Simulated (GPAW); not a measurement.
Runs of GPAW 26.7.0 on MgB2. It takes space group P6/mmm (No. 191, hexagonal). Conventional cell: a = 3.085 Å, b = 3.085 Å, c = 3.523 Å, α = 90.00°, β = 90.00°, γ = 120.00°. Mg (site symmetry 6/mmm) has 12 B at 2.51 Å as nearest neighbours. B (site symmetry -6m2) has 3 B at 1.78 Å as nearest neighbours. 

```csv
task,level,potentials or basis,cell,k mesh,band path,band points,optimizer,fmax,max steps,gap on the mesh (eV),pressure (GPa),relaxed volume (Å³/atom)
band structure,r2SCAN,"GPAW PAW data sets (gpaw-data 1.2.1), pw",as given,10 × 10 × 8,"GMKGALHA,LM,KH",100,-,-,-,-,(b),-
band structure,LDA,"the program's PAW data sets (release 1.2.1) made for this functional, pw",as given,10 × 10 × 8,"GMKGALHA,LM,KH",60,-,-,-,-,-7.6,-
band structure,revPBE,"the program's PAW data sets (release 1.2.1) made for this functional, pw",as given,10 × 10 × 8,"GMKGALHA,LM,KH",60,-,-,-,-,1.6,-
relaxation of cell and atoms,r2SCAN+D3(BJ),"GPAW PAW data sets (gpaw-data 1.2.1), pw",relaxed,7 × 7 × 5,-,-,BFGS,0.05 eV/Å,60,none,0.0,(a)
relaxation of cell and atoms,BLYP+D4,"PAW data sets generated in the run's folder for this functional, pw",relaxed,10 × 10 × 8,-,-,BFGS,0.02 eV/Å,40,none,-0.1,9.19
```

Alike in all rows: no spin polarisation; cutoff (eV) 800; smearing fermi-dirac 0.05 eV.

Estimate the missing entries.

(a) 9.40; (b) -2.0.

Caveats: the PAW data sets were made with another functional, which shifts forces and pressure a little (some runs); the real-space grid changes only in steps as the cell moves (some runs); pairwise dispersion overbinds metals, which lowers pressure and volume (some runs).

A k mesh can miss the band edges.

A gap of «none» marks a metal or a gap under the smearing width.

Not every run made on this cell is shown here.

Wall time of the runs with 3 atoms in the input: LDA band structure, 46 s; revPBE band structure, 55 s; r2SCAN+D3(BJ) cell relaxation, 2.3 min; BLYP+D4 cell relaxation, 2.4 min; r2SCAN band structure, 3 min. They ran on one thread of various Arm Neoverse and Intel Xeon processors. Each time covers all that its run computed. The hosts were shared with other jobs, which can slow a run.
